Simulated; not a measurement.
## TiBr2: the effect of functional

Crystal: TiBr2.

```
CELL_PARAMETERS angstrom
3.62900 0.00000 0.00000
-1.81450 3.14281 0.00000
0.00000 0.00000 6.49200
ATOMIC_POSITIONS crystal
Br 0.66667 0.33333 0.75000
Br 0.33333 0.66667 0.25000
Ti 0.00000 0.00000 0.00000
```

Alike in all runs:

| Quantity | Value |
| --- | --- |
| Program | unnamed code |
| Task | band structure |
| Potentials or basis | all-electron LAPW, scalar-relativistic |
| Basis error allowed | 0.002 eV/atom |
| k mesh | 8 × 8 × 4 |
| Occupations | fermi-dirac, width 0.05 eV |
| Spin | no spin polarisation |

Question: One run gave: pressure -1.7 GPa; largest force 0.21 eV/Å. Which functional did it use?
A. PBEsol
B. r2SCAN
C. LDA

Answer: B.

| functional | cutoff | pressure (GPa) | largest force (eV/Å) |
| --- | --- | --- | --- |
| PBEsol | 222 eV | -4.1 | 0.34 |
| LDA | 221 eV | -6.2 | 0.50 |
| r2SCAN | 222 eV | -1.7 | 0.21 |

Caveats: the cell's inner coordinates are idealised or old, which leaves forces on the atoms; this functional lacks dispersion, which binds the layers, so the pressure and a relaxed spacing across them are unreliable (some runs).

Not every run made on this cell is shown here.

Wall time of the runs with 3 atoms in the input: LDA band structure, 26 s; r2SCAN band structure, 28 s; PBEsol band structure, 29 s. They ran on 2 threads of Intel Xeon at 2.5 GHz (Skylake/Cascade Lake). This isn't a like-for-like benchmark. The hosts were shared with other jobs. The program was a development build.
